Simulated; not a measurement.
Runs of the program on CsI. The structure is cubic, space group Pm-3m (No. 221). The conventional cell has a = 4.567 Å, b = 4.567 Å, c = 4.567 Å, α = 90.00°, β = 90.00°, γ = 90.00°. Cs (site symmetry m-3m) is surrounded by 8 I at 3.95 Å. Around I (site symmetry m-3m) lie 8 Cs at 3.95 Å.

| task | level | spin | cell | k mesh | points for each segment of the path | gap on the mesh (eV) | pressure (GPa) | relaxed volume (Å³/atom) |
| --- | --- | --- | --- | --- | --- | --- | --- | --- |
| band structure | LDA | off | as given | 6 × 6 × 6 | 14 | 3.53 | -1.4 | - |
| band structure | PBEsol | off | as given | 6 × 6 × 6 | 14 | 3.72 | -0.5 | - |
| relaxation of cell and atoms | PBEsol | off | relaxed | 6 × 6 × 6 | - | 3.85 | 0.0 | (b) |
| relaxation of cell and atoms | LDA | off | relaxed | 6 × 6 × 6 | - | (a) | 0.0 | 42.64 |
| band structure | LDA | SOC, no magnetisation | as given | 5 × 5 × 5 | 14 | 3.28 | -1.4 | - |

Alike in all rows: potentials or basis built-in PAW; cutoff (eV) 420; smearing fermi-dirac 0.05 eV.

Q: Estimate the missing entries.

A: (a) 3.80; (b) 45.66.

Caveats: the PAW data sets come from PBE, with cores solved anew for the run's functional, which leaves a small shift of forces and pressure; spin-orbit coupling is left out, which moves the levels of the heavy elements (some runs); the plane-wave basis is chosen anew once the cell has moved, so the energies of steps on either side of that aren't comparable (some runs); the volume moved by -10 % from the deposited cell, more than functionals usually miss (some runs).

A k mesh can miss the band edges, and rows without SOC leave out spin-orbit coupling on Cs, I.

Runs at the PBE level aren't shown here.

Wall-clock times with 2 atoms in the input: PBEsol band structure, 2.7 s; LDA band structure, 3.1 s; PBEsol cell relaxation, 4.1 s; LDA cell relaxation, 4.4 s; LDA band structure with spin-orbit coupling, 14 s. They ran on 2 threads of AMD EPYC 7R13 (Zen 3). Launch command: `dft run input.yaml --threads 2 --pin off --max-ram 5632MiB --backend cpu --events-out ev --progress --plain --runs-dir out`. The times give a sense of scale, and aren't a controlled comparison. The hosts were shared, and the program was a development build.
